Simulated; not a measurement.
# NaCSN: field gradients as cell or settings change, part 2 of 4

Starting from relaxed positions, NaCSN is deformed in several ways, and the gradients at the nuclei are followed. The cell is a structure deposited in the COD.

DFT, PBE, plane-wave PAW, default files, scalar-relativistic.

## 3. Volume scaled by 0.97

Input file input.yaml:

```yaml
crystal:
  lattice:
    - [13.244839244, 0.0, 0.0]
    - [0.0, 4.0486840439, 0.0]
    - [0.0, 0.0, 5.6028243738]
  atoms:
    - { symbol: Na, position: [0.3949500345, 0.25, 0.9374644271] }
    - { symbol: Na, position: [0.1050499655, 0.75, 0.4374644271] }
    - { symbol: Na, position: [0.8949500345, 0.25, 0.5625355729] }
    - { symbol: Na, position: [0.6050499655, 0.75, 0.0625355729] }
    - { symbol: C, position: [0.1159088875, 0.25, 0.8739179806] }
    - { symbol: C, position: [0.3840911125, 0.75, 0.3739179806] }
    - { symbol: C, position: [0.6159088875, 0.25, 0.6260820194] }
    - { symbol: C, position: [0.8840911125, 0.75, 0.1260820194] }
    - { symbol: S, position: [0.1851087898, 0.25, 0.1122663135] }
    - { symbol: S, position: [0.3148912102, 0.75, 0.6122663135] }
    - { symbol: S, position: [0.6851087898, 0.25, 0.3877336865] }
    - { symbol: S, position: [0.8148912102, 0.75, 0.8877336865] }
    - { symbol: "N", position: [0.0668487763, 0.25, 0.6992367179] }
    - { symbol: "N", position: [0.4331512237, 0.75, 0.1992367179] }
    - { symbol: "N", position: [0.5668487763, 0.25, 0.8007632821] }
    - { symbol: "N", position: [0.9331512237, 0.75, 0.3007632821] }
kpoints:
  mp_grid: { grid: [2, 5, 4] }
scf:
  occupations: { method: fermi_dirac, width: 0.02 }
hamiltonian:
  xc: pbe
  pseudopotentials: { kind: paw }
output:
  forces: true
  stress: true
  populations: true
  efg:
    quadrupole_moments_barn: { Na: 0.104, S: -0.0694, "N": 0.02044 }
    contact_densities: true
  write_density: true
  write_potential: true
  elf: true
  volumetric_format: npy
```

Command:

```sh
$ dft run input.yaml --threads 1 --pin off --max-ram 3072MiB --backend cpu --events-out ev --progress --plain --runs-dir out
```

The program printed:

```text
Warning: RAYON_NUM_THREADS=1 ignored (pool sized by the plan → 1); use --threads N
Engine: dft, aarch64-unknown-linux-gnu
Pseudopotentials: kind: paw
Pseudopotential: Na, paw, valence charge 9, recommended cutoff 420 eV (normal), Na.paw
Pseudopotential: C, paw, valence charge 4, recommended cutoff 420 eV (normal), C.paw
Pseudopotential: S, paw, valence charge 6, recommended cutoff 420 eV (normal), S.paw
Pseudopotential: N, paw, valence charge 5, recommended cutoff 420 eV (normal), N.paw
Functional definition: PBE
  parameter kappa = 0.804
  parameter beta = 0.06672455060314922
  exchange = pbe_x(kappa = kappa, mu = beta*pi^2/3)
  correlation = pbe_c(beta = beta)
Crystal: 16 atoms, lattice volume = 300.447 Å³
Basis set: ecut = 420 eV, 5883 PW (Γ), exchange–correlation on 180×60×80 points (8 copies of the dense FFT grid, shifted against one another)
Bands: 64, of which v1, the nominal top of the filled ones, is band 48 counted from 1 (47 counted from 0)
Symmetry: 8 space group operations
Space group: Pnma (ITA 62), of the structure as read, at distance tolerance 6.7e-5 Å
k-points: 18 of 40
Non-local potential: Na, projectors of the file, l = 0: 3, l = 1: 2, l = 2: 1
Non-local potential: C, projectors of the file, l = 0: 2, l = 1: 2, l = 2: 1
Non-local potential: S, projectors of the file, l = 0: 2, l = 1: 2, l = 2: 2
Non-local potential: N, projectors of the file, l = 0: 2, l = 1: 2, l = 2: 1
PAW form: soft (Blöchl's): semilocal exchange-correlation on the pseudo side does not see the compensation charge
PAW one-centre angular grid: Na, 110 points (default); XC on 64 Gauss nodes
PAW one-centre angular grid: C, 110 points (default); XC on 64 Gauss nodes
PAW one-centre angular grid: S, 110 points (default); XC on 64 Gauss nodes
PAW one-centre angular grid: N, 110 points (default); XC on 64 Gauss nodes
Initial density: superposition of atomic densities (neutral atoms: chi_scale 0, normalization atom), corrected by the library's trained network
Initial wavefunctions: pseudopotential atomic-orbital guess
Functional: x = pbe(κ = 0.804, μ = 0.2195149727645171), c = pbe(β = 0.06672455060314922)
SCF iter   1: F=—  HF=-12099.284798 eV  |F-HF|=—  |Δ(HF+E_count)|=         —  Δρ=8.14e-4  dr2=9.62e-4  ethr=1.77e-3  ⟨swp⟩=6.6  Hψ=4830  notcnv=0  defer=13
preconditioner: auto → Resta (q_TF=auto, 2.256 Å⁻¹)  ε∞=3.0  [insulator: Δε(μ)=4.204 eV  Ē_g=11.996 eV  σ=0.020 eV  W_gap=1.00  n_scr=62 (ndim 8)  ℏωp=17.1 eV  f_vac=0.086  D(μ)=0.00/eV (n_scr^D=0)  ε∞_Penn≈3.0]
SCF iter   2: F=—  HF=-12099.285959 eV  |F-HF|=—  |Δ(HF+E_count)|=   1.16e-3  Δρ=5.21e-4  dr2=4.86e-4  ethr=1.00e-6  ⟨swp⟩=3.0  Hψ=2615  notcnv=0  defer=121
SCF iter   3: F=—  HF=-12099.288775 eV  |F-HF|=—  |Δ(HF+E_count)|=   2.82e-3  Δρ=2.31e-4  dr2=6.81e-5  ethr=5.06e-7  ⟨swp⟩=3.0  Hψ=1844  notcnv=0  defer=121
SCF iter   4: F=—  HF=-12099.289262 eV  |F-HF|=—  |Δ(HF+E_count)|=   4.87e-4  Δρ=9.40e-5  dr2=2.08e-5  ethr=7.09e-8  ⟨swp⟩=2.0  Hψ=1504  notcnv=0  defer=121
SCF iter   5: F=—  HF=-12099.289369 eV  |F-HF|=—  |Δ(HF+E_count)|=   1.08e-4  Δρ=5.63e-5  dr2=1.01e-5  ethr=2.17e-8  ⟨swp⟩=2.0  Hψ=1556  notcnv=0  defer=121
SCF iter   6: F=—  HF=-12099.289371 eV  |F-HF|=—  |Δ(HF+E_count)|=   2.10e-6  Δρ=2.85e-5  dr2=2.46e-6  ethr=1.06e-8  ⟨swp⟩=2.2  Hψ=1424  notcnv=0  defer=121
SCF iter   7: F=-12099.289371 eV  HF=-12099.289371 eV  |F-HF|=2.26e-8  |Δ(HF+E_count)|=   7.24e-8  Δρ=3.39e-6  dr2=3.15e-8  ethr=1.04e-10  ⟨swp⟩=14.0  Hψ=8857  notcnv=0
SCF 1 converged in 7 iterations: F = -12099.289371 eV  dr2 = 3.15e-8
SCF converged after 7 iterations
Free energy (F): -12099.289371 eV
Harris-Foulkes:  -12099.289371 eV  (|F-HF|=2.26e-8)
Internal energy: -12099.289371 eV  (E = F + TS)
E sigma→0 (E₀):  -12099.289371 eV
Fermi energy:    3.816632 eV
--- Per-component energies (eV) ---
  E_band       = -1159.961863
  E_kinetic    = 1784.082117
  E_local      = -8241.241241  (includes V_loc(G=0)·N_el)
  E_nonlocal   = 876.757307
  E_hartree    = 2893.680626
  E_xc         = -970.136051
  E_vxc        = -1083.064084  (∫ρ·V_xc dr)
  E_paw        = -4361.469889  (= ΣΔE_a)
  E_vpaw       = -283.852058  (= ΣTr[D̂ρ^β])
  E_aug_tail   = 0.000256  (compensation charges beyond the density's cutoff)
  E_ewald      = -4080.962495
  E_smearing   = -0.000000  (= −TS)
  E_closure    = -0.000000  (closes the sum)
  Σ components = -12099.289371   (vs F -12099.289371, Δ=0.00e0)
--- Forces (eV/Å), atoms counted from 1 ---
  atom   1  Na    -0.00972263     0.00000000     0.00470198
  atom   2  Na     0.00972263     0.00000000     0.00470198
  atom   3  Na    -0.00972263    -0.00000000    -0.00470198
  atom   4  Na     0.00972263    -0.00000000    -0.00470198
  atom   5  C      0.33752945     0.00000000     0.54213698
  atom   6  C     -0.33752945     0.00000000     0.54213698
  atom   7  C      0.33752945    -0.00000000    -0.54213698
  atom   8  C     -0.33752945    -0.00000000    -0.54213698
  atom   9  S      0.34199663     0.00000000     0.48470875
  atom  10  S     -0.34199663     0.00000000     0.48470875
  atom  11  S      0.34199663    -0.00000000    -0.48470875
  atom  12  S     -0.34199663    -0.00000000    -0.48470875
  atom  13  N     -0.65551543    -0.00000000    -0.99443918
  atom  14  N      0.65551543    -0.00000000    -0.99443918
  atom  15  N     -0.65551543     0.00000000     0.99443918
  atom  16  N      0.65551543     0.00000000     0.99443918
  max |Σ_I F_I| component: 1.11e-16 eV/Å
--- Stress (GPa, compression-positive) ---
        2.916138      -0.000000      -0.000000
       -0.000000       0.960704      -0.000000
       -0.000000      -0.000000       4.639593
  P = ⅓ Tr σ = 2.8388 GPa (28.388 kbar)
--- PAW observables at the nuclei: V_zz in 10²¹ V/m², potentials from the cell's mean, atoms counted from 1 ---
  atom   1  Na V_zz =    +0.474125   η = 0.8732   by run symmetry: allowed   C_q = +1.1923 MHz
            electrostatic potential = -974.751948 V   contact ρ = 5904.280928 e/Å³
  atom   2  Na V_zz =    +0.474125   η = 0.8732   by run symmetry: allowed   C_q = +1.1923 MHz
            electrostatic potential = -974.751948 V   contact ρ = 5904.280928 e/Å³
  atom   3  Na V_zz =    +0.474125   η = 0.8732   by run symmetry: allowed   C_q = +1.1923 MHz
            electrostatic potential = -974.751948 V   contact ρ = 5904.280928 e/Å³
  atom   4  Na V_zz =    +0.474125   η = 0.8732   by run symmetry: allowed   C_q = +1.1923 MHz
            electrostatic potential = -974.751948 V   contact ρ = 5904.280928 e/Å³
  atom   5  C  V_zz =    -3.295178   η = 0.0471   by run symmetry: allowed
            electrostatic potential = -408.427545 V   contact ρ = 869.650060 e/Å³
  atom   6  C  V_zz =    -3.295178   η = 0.0471   by run symmetry: allowed
            electrostatic potential = -408.427545 V   contact ρ = 869.650060 e/Å³
  atom   7  C  V_zz =    -3.295178   η = 0.0471   by run symmetry: allowed
            electrostatic potential = -408.427545 V   contact ρ = 869.650060 e/Å³
  atom   8  C  V_zz =    -3.295178   η = 0.0471   by run symmetry: allowed
            electrostatic potential = -408.427545 V   contact ρ = 869.650060 e/Å³
  atom   9  S  V_zz =   +21.186385   η = 0.0387   by run symmetry: allowed   C_q = -35.5525 MHz
            electrostatic potential = -1628.062101 V   contact ρ = 19766.715600 e/Å³
  atom  10  S  V_zz =   +21.186385   η = 0.0387   by run symmetry: allowed   C_q = -35.5525 MHz
            electrostatic potential = -1628.062101 V   contact ρ = 19766.715600 e/Å³
  atom  11  S  V_zz =   +21.186385   η = 0.0387   by run symmetry: allowed   C_q = -35.5525 MHz
            electrostatic potential = -1628.062101 V   contact ρ = 19766.715600 e/Å³
  atom  12  S  V_zz =   +21.186385   η = 0.0387   by run symmetry: allowed   C_q = -35.5525 MHz
            electrostatic potential = -1628.062101 V   contact ρ = 19766.715600 e/Å³
  atom  13  N  V_zz =    -4.124211   η = 0.0468   by run symmetry: allowed   C_q = -2.0383 MHz
            electrostatic potential = -508.996138 V   contact ρ = 1416.510166 e/Å³
  atom  14  N  V_zz =    -4.124211   η = 0.0468   by run symmetry: allowed   C_q = -2.0383 MHz
            electrostatic potential = -508.996138 V   contact ρ = 1416.510166 e/Å³
  atom  15  N  V_zz =    -4.124211   η = 0.0468   by run symmetry: allowed   C_q = -2.0383 MHz
            electrostatic potential = -508.996138 V   contact ρ = 1416.510166 e/Å³
  atom  16  N  V_zz =    -4.124211   η = 0.0468   by run symmetry: allowed   C_q = -2.0383 MHz
            electrostatic potential = -508.996138 V   contact ρ = 1416.510166 e/Å³
--- Band table (eV; the first three rows and the last of 18) ---
  k-point 0: bands = ["-48.3265", "-48.3265", "-48.3249", "-48.3249", "-20.2656", "-20.2649", "-20.2643", "-20.2640", "-20.2499", "-20.2498", "-20.2447", "-20.2446", "-20.2346", "-20.2344", "-20.2301", "-20.2285", "-15.5045", "-15.4810", "-15.4387", "-15.4194", "-11.7700", "-11.7475", "-11.5972", "-11.5845", "-4.4877", "-4.4398", "-4.2933", "-4.2485", "-2.7707", "-2.4978", "-2.2338", "-2.1027", "-2.1023", "-2.0539", "-1.9759", "-1.9723", "-1.9478", "-1.8103", "-1.7282", "-1.6992", "0.0752", "0.4966", "0.7527", "1.2287", "1.4263", "1.4443", "1.6808", "1.7129", "6.1178", "6.6444", "6.6520", "6.8134", "6.8135", "6.9622", "7.1938", "7.2775", "7.3177", "7.3197", "7.3262", "7.6266", "8.0408", "8.6520", "9.0734", "9.0955"]
  k-point 1: bands = ["-48.3265", "-48.3265", "-48.3249", "-48.3249", "-20.2661", "-20.2657", "-20.2644", "-20.2643", "-20.2499", "-20.2498", "-20.2447", "-20.2446", "-20.2346", "-20.2345", "-20.2298", "-20.2287", "-15.4873", "-15.4700", "-15.4390", "-15.4260", "-11.7632", "-11.7351", "-11.6427", "-11.6198", "-4.4019", "-4.3153", "-4.2576", "-4.2018", "-2.7447", "-2.6296", "-2.4454", "-2.4096", "-2.0586", "-1.9929", "-1.9664", "-1.9409", "-1.9129", "-1.8467", "-1.8460", "-1.8056", "0.4886", "0.8454", "0.9347", "1.3319", "1.3882", "1.5026", "1.5660", "1.6865", "6.2308", "6.4306", "6.4682", "6.4953", "6.9322", "6.9408", "6.9957", "7.1872", "7.2415", "7.3241", "7.3372", "7.4633", "8.4759", "8.5051", "8.6997", "9.2002"]
  k-point 2: bands = ["-48.3265", "-48.3265", "-48.3249", "-48.3249", "-20.2664", "-20.2664", "-20.2646", "-20.2646", "-20.2498", "-20.2498", "-20.2446", "-20.2446", "-20.2345", "-20.2345", "-20.2292", "-20.2292", "-15.4571", "-15.4571", "-15.4434", "-15.4434", "-11.7211", "-11.7211", "-11.6900", "-11.6900", "-4.2371", "-4.2371", "-4.1817", "-4.1817", "-2.8820", "-2.8820", "-2.4336", "-2.4336", "-2.0952", "-2.0952", "-1.9716", "-1.9716", "-1.9221", "-1.9221", "-1.8287", "-1.8287", "1.0035", "1.0035", "1.3107", "1.3107", "1.4247", "1.4247", "1.5875", "1.5875", "5.9187", "5.9187", "6.3856", "6.3856", "7.0372", "7.0372", "7.0513", "7.0513", "7.3218", "7.3218", "7.5389", "7.5389", "8.1865", "8.1865", "9.2512", "9.2512"]
  k-point 17: bands = ["-48.3258", "-48.3258", "-48.3253", "-48.3253", "-20.2626", "-20.2626", "-20.2607", "-20.2607", "-20.2595", "-20.2595", "-20.2560", "-20.2560", "-20.2354", "-20.2354", "-20.2310", "-20.2310", "-15.4262", "-15.4262", "-15.4219", "-15.4219", "-11.6387", "-11.6387", "-11.6293", "-11.6293", "-4.0956", "-4.0956", "-4.0849", "-4.0849", "-2.6498", "-2.6498", "-2.5869", "-2.5869", "-2.2616", "-2.2616", "-2.2449", "-2.2449", "-2.0995", "-2.0995", "-2.0631", "-2.0631", "0.5039", "0.5039", "0.5425", "0.5425", "1.3009", "1.3009", "1.3716", "1.3716", "6.3222", "6.3222", "6.4628", "6.4628", "6.4806", "6.4806", "6.5753", "6.5753", "8.1135", "8.1135", "8.1691", "8.1691", "9.0290", "9.0290", "9.3135", "9.3135"]
--- Löwdin populations: 16 sites ---
  site symbol       q [e]
     0     Na      8.2805
     1     Na      8.2805
     2     Na      8.2805
     3     Na      8.2805
     4      C      3.9662
     5      C      3.9662
     6      C      3.9662
     7      C      3.9662
     8      S      6.1548
     9      S      6.1548
    10      S      6.1548
    11      S      6.1548
    12      N      5.4324
    13      N      5.4324
    14      N      5.4324
    15      N      5.4324
  spilling = 0.006921 (of n_electrons = 96.000000)
```

Wall time 37 s (1 thread of an Arm CPU, shared host); peak memory 0.66 GiB.

The run ends with gap on the mesh 4.21 eV, largest force 1.191 eV/Å, pressure 2.8 GPa.

Against step 2 (V_zz in 10²¹ V/m²):

```tsv
site	atoms	V_zz, PBE relaxed	V_zz, V × 0.97	η, PBE relaxed	η, V × 0.97
Na	1, 2, 3, …	0.44	0.47	0.88	0.87
C	5, 6, 7, …	-3.23	-3.30	0.05	0.05
S	9, 10, 11, …	22.0	21.2	0.04	0.04
N	13, 14, 15, …	-3.86	-4.12	0.05	0.05
```

The sizes of the gradients above 0.15 moved by 5 % in the median, 8 % at the site that moves most (small gradients counted from 0.15; Na, 0.44 to 0.47).

The atoms are carried along with the cell, so bond lengths change with it.

[end of part 2 of 4]
